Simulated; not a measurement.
Runs of the program on Ga2AsP. The structure is trigonal, space group R3m (No. 160). Conventional cell: a = 3.930 Å, b = 3.930 Å, c = 19.252 Å, α = 90.00°, β = 90.00°, γ = 120.00°. As (site symmetry 3m) is surrounded by 4 Ga at 2.42 to 2.45 Å. Around Ga (site symmetry 3m) lie 1 P at 2.36 Å and 3 As at 2.42 Å. Ga (site symmetry 3m) has 3 P at 2.39 Å and 1 As at 2.45 Å as nearest neighbours. P (site symmetry 3m) is surrounded by 4 Ga at 2.36 to 2.39 Å. The cell comes from a database or a generator and needn't be the stable form of this composition.

| level | gap on the mesh (eV) | pressure (GPa) | largest force (eV/Å) |
| --- | --- | --- | --- |
| PBEsol | (b) | -0.4 | 0.02 |
| LDA | (c) | -2.5 | 0.01 |
| PBE | (a) | 2.7 | 0.04 |
| r2SCAN | 1.46 | 0.1 | 0.02 |

Alike in all rows: task band structure; potentials or basis all-electron LAPW, scalar-relativistic; no spin polarisation; cell as given; k mesh 8 × 8 × 8; cutoff (eV) 299; smearing fermi-dirac 0.05 eV; basis error allowed 0.002 eV/atom.

Task: Fill in the values left out.

Result: (a) 1.00; (b) 0.93; (c) 0.79.

A k mesh can miss the band edges, and the runs leave out spin-orbit coupling on As, Ga.

Wall time of the runs with 4 atoms in the input: LDA band structure, 58 s; PBEsol band structure, 62 s; r2SCAN band structure, 70 s; PBE band structure, 71 s. They ran on 2 threads of Intel Xeon Platinum 8259CL (Skylake/Cascade Lake). Each time covers all that its run computed. The hosts were shared, so the times are rough. The program was a development build.
